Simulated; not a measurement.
**AlAs under changes of volume**

One of the cells (22.813 Å³/atom); the others are scaled copies at fixed shape and fractional positions:

```
CELL_PARAMETERS angstrom
4.00239 0.00000 0.00000
-2.00120 3.46617 0.00000
0.00000 0.00000 6.57780
ATOMIC_POSITIONS crystal
As 0.66667 0.33333 0.87532
As 0.33333 0.66667 0.37532
Al 0.66667 0.33333 0.50068
Al 0.33333 0.66667 0.00068
```

Measurements of this composition are mostly on another form, of space group No. 216.

| Quantity | Value |
| --- | --- |
| Program | unnamed code |
| Functional | LDA |
| Potentials or basis | all-electron LAPW, scalar-relativistic |
| Cutoff | 235 eV (chosen from the basis error) |
| Basis error allowed | 0.002 eV/atom |
| k mesh | 8 × 8 × 4 |
| Occupations | fermi-dirac, width 0.05 eV |
| Spin | no spin polarisation |

```csv
volume (Å³/atom),energy over the lowest point (meV/atom),pressure (GPa),gap on the mesh (eV),largest force (eV/Å)
21.445,7.94,3.2,1.62,0.017
21.901,?,?,?,?
22.357,0.00,-0.2,1.64,0.008
22.813,2.75,-1.7,1.66,0.004
23.270,9.39,-3.0,1.60,0.000
23.726,19.52,-4.1,1.51,0.004
24.182,32.76,-5.2,1.36,0.007
```

**Question.** What does the run at 21.901 Å³/atom give?

**Answer.** Energy over the lowest point 1.57 meV/atom; pressure 1.4 GPa; gap on the mesh 1.63 eV; largest force 0.012 eV/Å.

Worked out: A Birch-Murnaghan fit of order 3 (a polynomial in V^(-2/3)) to the other rows has its minimum at 22.29 Å³/atom with B0 = V·E''(V) = 75 GPa and B' = 4.3 at fixed shape and positions, which overstates the stiffness. It gives 1.57 meV/atom at 21.901 Å³/atom, against the run's 1.57, and -dE/dV = 1.4 GPa, against 1.4. A parabola through the other rows of the gap, of slope 1.47 eV per unit of ln V there, gives 1.66 eV, against the run's 1.63.

Energies are extrapolated to zero smearing.

A mesh can miss the band edges. Spin-orbit coupling on As is left out.

Run times: 7 timed runs behind this (LDA single point; inputs of 4 atoms) took 36 to 41 s of wall time each (median 39 s), on 2 threads of Intel Xeon at 2.5 GHz (Skylake/Cascade Lake). Launch command: `dft run input.yaml --threads 2 --pin off --max-ram 6144MiB --backend cpu --events-out ev --progress --plain --runs-dir out`. The hosts were shared, and the program was a development build.
